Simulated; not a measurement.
# SnS (001): surface energy and levels

Aim: for SnS, compute energy, relaxation and work function or band edges of the (001) face.

Computed with an electronic-structure code (DFT PBE, scalar-relativistic, plane waves, PAW, unless a step's input says otherwise).

1 further run of the same task is left out (set aside as unsound or not needed).

## Step 1: The system as given

Symmetry: Pnma, No. 62, orthorhombic system. Conventional cell: a = 11.446 Å, b = 4.023 Å, c = 4.454 Å, α = 90.00°, β = 90.00°, γ = 90.00°. Sn (site symmetry m) is surrounded by 3 S at 2.66 to 2.69 Å. Around S (site symmetry m) lie 3 Sn at 2.66 to 2.69 Å.

Structure file:

```xyz
8
Lattice="11.4455 0.0000 0.0000 0.0000 4.0233 0.0000 0.0000 0.0000 4.4542" Properties=species:S:1:pos:R:3 pbc="T T T"
Sn    1.3911    1.0058    0.5791
Sn    4.3316    3.0175    2.8062
Sn    7.1139    1.0058    1.6480
Sn   10.0544    3.0175    3.8751
S     9.7275    1.0058    2.1266
S     7.4408    3.0175    4.3537
S     4.0047    1.0058    0.1005
S     1.7180    3.0175    2.3276
```

It is the result of an earlier relaxation at this level (volume 25.64 Å³/atom; gap on the mesh: 1.05 eV).

The bulk reference comes from a run made before at the same settings: -3463.5935 eV/atom.

## Step 2: Cutting the (001) slab

Miller indices refer to the conventional cell of the relaxed bulk, Pnma (No. 62): a = 11.446 Å, b = 4.023 Å, c = 4.454 Å, α = 90.00°, β = 90.00°, γ = 90.00°.

The slab is a (001) slab, 10.1 Å thick as cut, with 15 Å of vacuum; its outer planes are Sn (top) and Sn (bottom).

The slab as cut. Layers, bottom to top:

```csv
plane,atoms per cell,height over the lowest (Å)
1,Sn,0.00
2,S2,0.58
3,Sn,1.16
4,Sn,2.23
5,S2,2.81
6,Sn,3.39
7,Sn,4.45
8,S2,5.03
9,Sn,5.61
10,Sn,6.68
11,S2,7.26
12,Sn,7.84
13,Sn,8.91
14,S2,9.49
15,Sn,10.07
```

## Step 3: Single point on the unrelaxed (001) slab

A dipole layer in the vacuum cancels the field that periodic copies would set up if the slab's two faces differ.

Input file input.yaml:

```yaml
crystal:
  lattice:
    - [4.0232844552, 0.0, 0.0]
    - [0.0, 11.4455025899, 0.0]
    - [0.0, 0.0, 25.0665506223]
  atoms:
    - { symbol: Sn, position: [0.25, 0.8784577532, 0.2992035128] }
    - { symbol: S, position: [0.25, 0.6501041292, 0.31829672] }
    - { symbol: S, position: [0.75, 0.3498958708, 0.3263131324] }
    - { symbol: Sn, position: [0.75, 0.1215422468, 0.3454063396] }
    - { symbol: Sn, position: [0.75, 0.6215422468, 0.3880510497] }
    - { symbol: S, position: [0.75, 0.8498958708, 0.4071442569] }
    - { symbol: S, position: [0.25, 0.1501041292, 0.4151606693] }
    - { symbol: Sn, position: [0.25, 0.3784577532, 0.4342538765] }
    - { symbol: Sn, position: [0.25, 0.8784577532, 0.4768985866] }
    - { symbol: S, position: [0.25, 0.6501041292, 0.4959917938] }
    - { symbol: S, position: [0.75, 0.3498958708, 0.5040082062] }
    - { symbol: Sn, position: [0.75, 0.1215422468, 0.5231014134] }
    - { symbol: Sn, position: [0.75, 0.6215422468, 0.5657461235] }
    - { symbol: S, position: [0.75, 0.8498958708, 0.5848393307] }
    - { symbol: S, position: [0.25, 0.1501041292, 0.5928557431] }
    - { symbol: Sn, position: [0.25, 0.3784577532, 0.6119489503] }
    - { symbol: Sn, position: [0.25, 0.8784577532, 0.6545936604] }
    - { symbol: S, position: [0.25, 0.6501041292, 0.6736868676] }
    - { symbol: S, position: [0.75, 0.3498958708, 0.68170328] }
    - { symbol: Sn, position: [0.75, 0.1215422468, 0.7007964872] }
basis:
  ecutwfc: 420
kpoints:
  mp_grid: { grid: [7, 3, 1] }
hamiltonian:
  xc: pbe
scf:
  occupations: { method: gaussian, width: 0.05 }
output:
  forces: true
  stress: true
  eigenvalues: true
efield:
  axis: 3
  dipole_correction: true
```

The run is started by

```
$ dft run input.yaml --threads 2 --pin off --max-ram 5120MiB --backend cpu --events-out ev --progress --plain --runs-dir out
```

What it wrote (excerpt; [...] marks lines left out):

```text
Warning: RAYON_NUM_THREADS=2 ignored (pool sized by the plan → 2); use --threads N
[...]
Pseudopotentials: kind: paw
Pseudopotential: Sn, paw, valence charge 14, recommended cutoff 420 eV (normal), Sn.paw
Pseudopotential: S, paw, valence charge 6, recommended cutoff 420 eV (normal), S.paw
Functional definition: PBE
[...]
Crystal: 20 atoms, lattice volume = 1154.277 Å³
Basis set: ecut = 420 eV, 22561 PW (Γ), exchange–correlation on 54×160×360 points (8 copies of the dense FFT grid, shifted against one another)
Bands: 120, of which v1, the nominal top of the filled ones, is band 100 counted from 1 (99 counted from 0)
Symmetry: 2 space group operations
k-points: 8 of 21 (time reversal used)
[...]
SCF iter   1: F=—  HF=-69266.544508 eV  |F-HF|=—  |Δ(HF+E_count)|=         —  Δρ=2.61e-3  dr2=6.88e-1  ethr=1.77e-3  p=0.000 e·Å  D=9.07e-14 V/Å  ΔV_dip=-0.00 eV  dr2_dipole=8.78e-7  V_vac-E_F(+/−)=4.74/4.74 eV  ⟨swp⟩=6.9  Hψ=3895  notcnv=0  defer=4
[...]
SCF iter  11: F=-69266.465169 eV  HF=-69266.465169 eV  |F-HF|=6.32e-9  |Δ(HF+E_count)|=   3.16e-8  Δρ=8.59e-7  dr2=2.58e-8  ethr=5.00e-11  p=0.000 e·Å  D=1.80e-9 V/Å  ΔV_dip=-0.00 eV  dr2_dipole=7.82e-13  V_vac-E_F(+/−)=4.65/4.65 eV  ⟨swp⟩=12.8  Hψ=4081  notcnv=0
[...]
SCF converged after 11 iterations
Free energy (F): -69266.465169 eV
[...]
E sigma→0 (E₀):  -69266.454177 eV
Entropy (-TS):   -0.021984 eV (-1.099 meV/atom)
Fermi energy:    0.714471 eV
Dipole field:    D = 0.000000 V/Å  (p = 0.000003 e·Å, saw-weighted, corrected)
Work function:   Φ+ = 4.6462 eV   Φ− = 4.6462 eV
Levels:          The Fermi level and band energies are counted from a zero that moves with the ramp; work functions are not
[...]
--- Forces (eV/Å), atoms counted from 1 ---
  atom   1  Sn     0.00000000    -1.12502631     0.74832395
  atom   2  S      0.00000000     0.93823407    -0.17983813
  atom   3  S      0.00000000    -1.01919183     0.61198009
  atom   4  Sn     0.00000000     1.66496683     0.15350371
  atom   5  Sn     0.00000000    -0.41825705    -0.22684221
  atom   6  S      0.00000000     0.43299642    -0.54257195
  atom   7  S      0.00000000    -0.56982336     0.03606055
  atom   8  Sn     0.00000000     0.13943832    -0.92065167
[...]
--- Stress (GPa, compression-positive) ---
       -0.896484       0.000000       0.000000
        0.000000      -1.523167       0.161742
        0.000000       0.161742      -0.834150
  P = ⅓ Tr σ = -1.0846 GPa (-10.846 kbar)
--- Band table (eV; the first three rows and the last of 8) ---
[...]
```

It took 58 s on 2 threads of Intel Xeon at 2.70GHz, shared host; peak memory 2 GiB.

Read from this run: work function 4.65 eV.

[end of part 1 of 2]
